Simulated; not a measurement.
**CsH: the effect of functional**

Crystal: CsH.

```
CELL_PARAMETERS angstrom
0.00000 3.22995 3.22995
3.22995 0.00000 3.22995
3.22995 3.22995 0.00000
ATOMIC_POSITIONS crystal
Cs 0.00000 0.00000 0.00000
H 0.50000 0.50000 0.50000
```

The cell isn't the ideal one: volume scaled by 1.04.

Alike in all runs:

- Program: an electronic-structure code
- Task: single point
- Potentials or basis: all-electron LAPW, scalar-relativistic
- Basis error allowed: 0.001 eV/atom
- k mesh: 7 × 7 × 7
- Occupations: fermi-dirac, width 0.05 eV
- Spin: no spin polarisation

| functional | cutoff | gap on the mesh (eV) | pressure (GPa) |
| --- | --- | --- | --- |
| LDA | 96 eV (chosen from the basis error) | 2.27 | -1.5 |
| PBEsol | 97 eV (chosen from the basis error) | 2.44 | -0.8 |
| r2SCAN | 97 eV (chosen from the basis error) | ? | ? |

Task: What does the run with functional r2SCAN give?

Result: gap on the mesh 2.94 eV; pressure -0.3 GPa.

Caveats: spin-orbit coupling is left out, which moves the levels of the heavy elements; an odd mesh through Γ misses points on the zone boundary, where band edges often lie.

Runs at the PBE level aren't shown here.

Wall times with 2 atoms in the input: LDA single point, 2.3 s; PBEsol single point, 2.8 s; r2SCAN single point, 3.5 s. They ran on one thread of AMD EPYC 7R43 (Zen 3). The times give a sense of scale, and aren't a controlled comparison. The hosts were shared, so the times are rough. The program was a development build.
